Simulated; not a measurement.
The calculation used an electronic-structure code, DFT r2SCAN, scalar-relativistic, plane waves, PAW.

Structure of SnP:

```xyz
2
Lattice="0.0000 2.7753 2.7753 2.7753 0.0000 2.7753 2.7753 2.7753 0.0000" Properties=species:S:1:pos:R:3 pbc="T T T"
Sn    2.7753    2.7753    2.7753
P     0.0000    0.0000    0.0000
```

Cutoff 500 eV; k points 14×14×14 on the computed 2-atom cell (Γ-centred); Gaussian smearing, width 0.10 eV; no spin polarisation.

Levels along Γ–X–U | K–Γ–L–W–X, in eV from the Fermi level, sorted by energy at each point. Points in fractions of the primitive reciprocal vectors: Γ (0.000 0.000 0.000), X (0.500 0.000 0.500), U (0.625 0.250 0.625), K (0.375 0.375 0.750), L (0.500 0.500 0.500), W (0.500 0.250 0.750).
```csv
point,"k (1/Å, with 2π)",band 7,band 8,band 9,band 10,band 11,band 12,band 13
Γ,0.000,-1.55,-1.53,-1.53,-1.53,6.02,6.02,6.02
-,0.162,-2.80,-1.68,-1.68,-0.12,4.81,5.62,5.79
-,0.323,-3.86,-2.08,-2.08,1.11,2.94,4.86,5.82
-,0.485,-4.71,-2.58,-2.58,-0.11,3.75,4.13,6.16
-,0.647,-5.38,-3.07,-3.07,-2.05,3.53,5.56,6.71
-,0.809,-5.88,-3.76,-3.47,-3.47,3.10,7.38,7.38
-,0.970,-6.26,-4.97,-3.72,-3.72,2.83,8.01,8.01
X,1.132,-6.48,-5.38,-3.80,-3.80,2.75,8.28,8.28
-,1.189,-6.46,-5.51,-3.79,-3.69,2.79,8.13,8.24
-,1.246,-6.43,-5.80,-3.75,-3.43,2.93,7.77,8.12
-,1.304,-6.37,-6.16,-3.68,-3.12,3.15,7.30,7.94
-,1.361,-6.55,-6.29,-3.58,-2.79,3.45,6.79,7.72
-,1.418,-6.92,-6.19,-3.46,-2.46,3.80,6.26,7.48
-,1.475,-7.28,-6.06,-3.31,-2.14,4.19,5.74,7.26
U,1.532,-7.58,-5.92,-3.13,-1.83,4.54,5.23,7.12
K,1.532,-7.58,-5.92,-3.13,-1.83,4.54,5.23,7.12
-,1.704,-8.01,-5.36,-2.47,-0.91,3.80,4.71,6.85
-,1.875,-7.66,-4.64,-1.67,0.08,2.65,3.90,5.99
-,2.047,-6.84,-3.82,-0.98,1.20,2.03,2.98,5.35
-,2.218,-5.73,-2.97,-0.85,1.99,2.41,2.51,5.00
-,2.390,-4.42,-2.22,-1.15,1.01,3.64,3.88,5.03
-,2.561,-3.00,-1.71,-1.42,-0.17,5.21,5.25,5.46
Γ,2.733,-1.55,-1.53,-1.53,-1.53,6.02,6.02,6.02
-,2.873,-2.76,-1.52,-1.52,-0.45,5.45,5.59,5.59
-,3.013,-4.04,-1.50,-1.50,0.44,4.59,4.59,4.73
-,3.153,-5.33,-1.44,-1.44,1.02,3.60,3.60,4.12
-,3.293,-6.57,-1.35,-1.35,1.29,2.73,2.73,3.65
-,3.433,-7.71,-1.23,-1.23,1.37,2.04,2.04,3.31
-,3.573,-8.64,-1.11,-1.11,1.36,1.56,1.56,3.11
L,3.713,-9.06,-1.06,-1.06,1.35,1.39,1.39,3.04
-,3.828,-9.01,-1.54,-1.27,1.04,1.42,1.92,3.67
-,3.942,-8.87,-2.44,-1.89,0.69,1.54,3.02,4.81
-,4.056,-8.64,-3.35,-2.75,0.59,1.75,4.24,5.91
-,4.170,-8.33,-4.17,-3.65,0.62,2.00,5.35,6.46
-,4.285,-7.95,-4.82,-4.48,0.69,2.28,6.00,6.33
-,4.399,-7.58,-5.26,-5.13,0.75,2.50,6.06,6.10
W,4.514,-7.40,-5.41,-5.41,0.78,2.60,6.01,6.01
-,4.594,-7.33,-5.68,-5.12,0.33,3.08,5.31,6.73
-,4.675,-7.14,-5.91,-4.82,-0.48,4.00,4.64,7.42
-,4.756,-6.85,-6.11,-4.52,-1.34,4.03,5.03,8.08
-,4.837,-6.47,-6.27,-4.25,-2.16,3.51,6.07,8.56
-,4.918,-6.38,-6.03,-4.01,-2.91,3.10,7.07,8.41
-,4.999,-6.45,-5.60,-3.86,-3.52,2.84,7.91,8.31
X,5.080,-6.48,-5.38,-3.80,-3.80,2.75,8.28,8.28
```

Cost: the r2SCAN single point behind this (2 atoms in its input) took 25 s (wall time) on one thread (processor not recorded). The program was a development build.
